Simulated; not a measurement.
# YbP: single point with PBE

The system is YbP.

```xyz
2
Lattice="0.0000 2.7757 2.7757 2.7757 0.0000 2.7757 2.7757 2.7757 0.0000" Properties=species:S:1:pos:R:3 pbc="T T T"
Yb    2.7757    2.7757    2.7757
P     0.0000    0.0000    0.0000
```

```json
{
  "Program": "unnamed code",
  "Task": "single point",
  "Functional": "PBE",
  "Potentials or basis": "built-in PAW",
  "Cutoff": "420 eV (not typed: the program's choice for these potentials)",
  "k mesh": "8 × 8 × 8",
  "Occupations": "gaussian, width 0.018 eV",
  "Spin": "collinear spin, ferromagnetic start",
  "Starting moments": "[1.0, 0.0] μB"
}
```

| Property | Result |
| --- | --- |
| Pressure | 2.3 GPa |
| Band gap on the k mesh | none (metal or under the smearing width) |
| Net moment | 0.23 μB per cell |
| Absolute moment | 0.23 μB per cell |
| Site moments | Yb +0.20; P +0.02 μB |

Levels at points of the mesh, in eV from the Fermi level:
Spin up:
| k point | band 12 | band 13 | band 14 | band 15 | band 16 | band 17 | band 18 | band 19 |
| --- | --- | --- | --- | --- | --- | --- | --- | --- |
| (0.00, 0.00, 0.00) | -0.39 | 1.46 | 1.46 | 1.46 | 2.85 | 2.85 | 2.85 | 3.77 |
| (0.00, 0.00, -0.50) | -0.45 | -0.45 | -0.39 | -0.36 | 4.96 | 6.23 | 6.30 | 6.30 |
| (0.00, -0.50, -0.50) | -0.45 | -0.34 | 0.40 | 0.40 | 0.56 | 4.58 | 5.14 | 7.41 |
Spin down:
```csv
k point,band 11,band 12,band 13,band 14,band 15,band 16,band 17,band 18
"(0.00, 0.00, 0.00)",-0.24,-0.24,1.52,1.52,1.52,2.87,2.87,2.87
"(0.00, 0.00, -0.50)",-0.33,-0.30,-0.30,-0.24,-0.22,4.99,6.25,6.32
"(0.00, -0.50, -0.50)",-0.29,-0.29,-0.21,0.49,0.49,0.57,4.61,5.17
```

It took 5.1 s on 2 threads of AMD EPYC 7R43 64-Core Processor (Zen 3), with other jobs on the host, peak memory 0.42 GiB.

Caveat: spin-orbit coupling is left out, which moves the levels of the heavy elements; without U or exact exchange the f levels are misplaced, which can close gaps and shift moments and volumes. The state reached can hang on the start; a lower one may exist.
